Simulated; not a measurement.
## Equation of state of SnP

Space group I4mm (No. 107). a = 3.841 Å, b = 3.841 Å, c = 6.070 Å, α = 90.00°, β = 90.00°, γ = 90.00°
| atom | site | symmetry | x | y | z |
| --- | --- | --- | --- | --- | --- |
| Sn | 2a | 4mm | 0.0000 | 0.0000 | 0.0006 |
| P | 2a | 4mm | 0.5000 | 0.5000 | 0.0714 |

The runs use the primitive cell with vectors (-1.920, 1.920, 3.035), (1.920, -1.920, 3.035), (1.920, 1.920, -3.035) Å, to which the k mesh refers.

It takes space group I4mm (No. 107, tetragonal). Conventional cell: a = 3.841 Å, b = 3.841 Å, c = 6.070 Å, α = 90.00°, β = 90.00°, γ = 90.00°. Around Sn (site symmetry 4mm) lie 5 P at 2.61 to 2.75 Å. P (site symmetry 4mm) is surrounded by 5 Sn at 2.61 to 2.75 Å.

The cell is the one relaxed in the Materials Project (mp-7526), not relaxed further here; entries there can be hypothetical.

No spin–orbit coupling, which matters for the heavy atoms here.

Levels of theory: DFT, r2SCAN, all-electron LAPW, scalar-relativistic; DFT, r2SCAN, PAW with the program's default frozen-core files, scalar-relativistic.

For LAPW: a Γ-centred 12×12×12 k mesh, Fermi–Dirac smearing of 0.08 eV, basis error target 0.5 meV/atom, no spin polarisation. PAW takes a cutoff of 500 eV at this cell (files made with PBE, cores remade for this functional). The runs share mesh, smearing and spin set-up. Plane-wave (PAW) pressures include the program's estimate of the Pulay term.

The cell above is scaled evenly, with fractional coordinates and shape held.

```tsv
V/V(cell)	V (Å³/atom)	P, LAPW (GPa)	P, PAW (GPa)
0.9500	21.265	4.19	4.19
0.9750	21.825	1.86	1.86
1.0000	22.385	-0.15	-0.15
1.0250	22.944	?	?
1.0500	23.504	-3.41	-3.41
```

Problem. Fill in the row V/V(cell) = 1.0250.

Solution. P, LAPW (GPa) = -1.90, P, PAW (GPa) = -1.90.

Problem. What do Birch–Murnaghan fits to the pressures give?

Solution. LAPW: V0 = 22.34 Å³/atom, B0 = 76 GPa, B0′ = 4.8; PAW: V0 = 22.34 Å³/atom, B0 = 76 GPa, B0′ = 4.8.

PAW's V0 lies 0.00 % from the all-electron value and its B0 0.1 %. With shape and internal coordinates held, B0 is an upper bound to the relaxed modulus.

Run times: 10 timed runs behind this (inputs of 2 atoms) took 17 to 61 s of wall time each (median 45 s), on one thread (processor not recorded). The program was a development build.
